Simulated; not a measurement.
# Bi₂Te₃: a faulty run and its cure

Intended: Bi₂Te₃, PBE, plane waves and PAW. The input:

```yaml
crystal:
  lattice:
    - [2.2085012539, 1.2750787934, 9.94667]
    - [-2.2085012539, 1.2750787934, 9.94667]
    - [0.0, -2.5501575869, 9.94667]
  atoms:
    - { symbol: Bi, position: [0.812, 0.812, 0.812] }
    - { symbol: Bi, position: [0.402, 0.402, 0.402] }
    - { symbol: Te, position: [0.611, 0.611, 0.611] }
    - { symbol: Te, position: [0.2, 0.2, 0.2] }
    - { symbol: Te, position: [0.0, 0.0, 0.0] }
basis:
  ecutwfc: 420
kpoints:
  mp_grid: { grid: [1, 1, 1] }
hamiltonian:
  xc: pbe
scf:
  occupations: { method: gaussian, width: 0.1 }
output:
  forces: true
  stress: true
  eigenvalues: true
```

Command:

```bash
dft run input.yaml --threads 1 --pin off --max-ram 2560MiB --backend cpu --events-out ev --progress --plain --runs-dir out
```

Output, shortened (HF is the Harris–Foulkes energy, dr2 the density residual in eV):

```text
basis.fft_grid_basis auto: the FFT boxes are laid along the combinations [[1, 0, -1], [0, 1, -1], [0, 0, 1]] of the cell's own vectors, 4.417, 4.417 and 10.268 Å long. The dense box has 30×30×72 points. Along the cell's own vectors, as sized, it would have 72×72×72, 5.76 times as many. Of the 6 symmetry operations that the crystal satisfies within crystal.symmetry.tolerance (time reversal apart …
Pseudopotential: Bi, paw, valence charge 15, recommended cutoff 420 eV (normal)
Pseudopotential: Te, paw, valence charge 16, recommended cutoff 420 eV (normal)
Crystal: 5 atoms, lattice volume = 168.060 Å³
Basis set: ecut = 420 eV, 3279 PW (Γ), FFT grids on a1−a3, a2−a3, a3, exchange–correlation on 60×60×144 points (8 copies of the dense FFT grid, shifted against one another)
Bands: 47, of which v1, the nominal top of the filled ones, is band 39 counted from 1 (38 counted from 0)
Symmetry: 6 space group operations
Space group: R3m (ITA 160), of the structure as read, at distance tolerance 5.5e-5 Å
k-points: 1
Initial density: superposition of atomic densities, corrected by the library's trained network
SCF iter   1: HF=-45716.152656 eV  Δρ=3.92e-2  dr2=1.92e1
SCF iter   2: HF=-45714.724265 eV  Δρ=1.99e-2  dr2=3.51e0
SCF iter   3: HF=-45714.563538 eV  Δρ=1.22e-2  dr2=9.09e-1
SCF iter   4: HF=-45714.529220 eV  Δρ=9.93e-3  dr2=1.15e0
   ...
SCF iter  11: HF=-45714.510357 eV  Δρ=5.08e-5  dr2=1.82e-5
SCF iter  12: HF=-45714.510357 eV  Δρ=2.44e-5  dr2=3.11e-6
SCF iter  13: F=-45714.510358 eV  HF=-45714.510358 eV  Δρ=6.62e-6  dr2=9.52e-8
SCF 1 converged in 13 iterations: F = -45714.510358 eV  dr2 = 9.52e-8
SCF converged after 13 iterations
Free energy (F): -45714.510358 eV
E sigma→0 (E₀):  -45714.445359 eV
Entropy (-TS):   -0.129998 eV (-26.000 meV/atom)
Fermi energy:    9.708358 eV
--- Forces (eV/Å), atoms counted from 1 ---
  atom   1  Bi    -0.00000000    -0.00000000     3.20879796
  atom   2  Bi     0.00000000     0.00000000    -3.02677884
  atom   3  Te    -0.00000000    -0.00000000     1.95192426
  atom   4  Te     0.00000000     0.00000000    -2.23459034
  atom   5  Te    -0.00000000    -0.00000000     0.10080062
--- Stress (GPa, compression-positive) ---
       41.487907       0.000000      -0.000000
        0.000000      41.487907       0.000000
       -0.000000       0.000000      -0.941040
  P = ⅓ Tr σ = 27.3449 GPa (273.449 kbar)
```

Question: Which fault does the input hold?
A. Plain mixing at a large step in a long cell
B. A charge on a gapped cell under fixed occupations
C. Lattice vectors in bohr read as angstrom
D. One k-point for a metal
E. An atom left out of the cell, with fixed occupations

Answer: D. One point can't sample a Fermi surface. The cure is a converged mesh.

Mended input, as a difference:

```diff
 kpoints:
-  mp_grid: { grid: [1, 1, 1] }
+  mp_grid: { grid: [12, 12, 12] }
```

Result of the mended run: a largest force of 1.216 eV/Å, a pressure of 1.66 GPa. The faulty run's energy lay 3.64 eV per atom higher.

Time of the mended run: 2.9 min on 1 thread of Intel(R) Xeon(R) Processor @ 2.70GHz, with other jobs on the host, peak memory 1.1 GiB.

This form isn't the usual stable structure of the compound. Closed-shell ions balance this formula, and semilocal functionals make gaps too small, so «metal» can mean here that the functional has closed a real gap.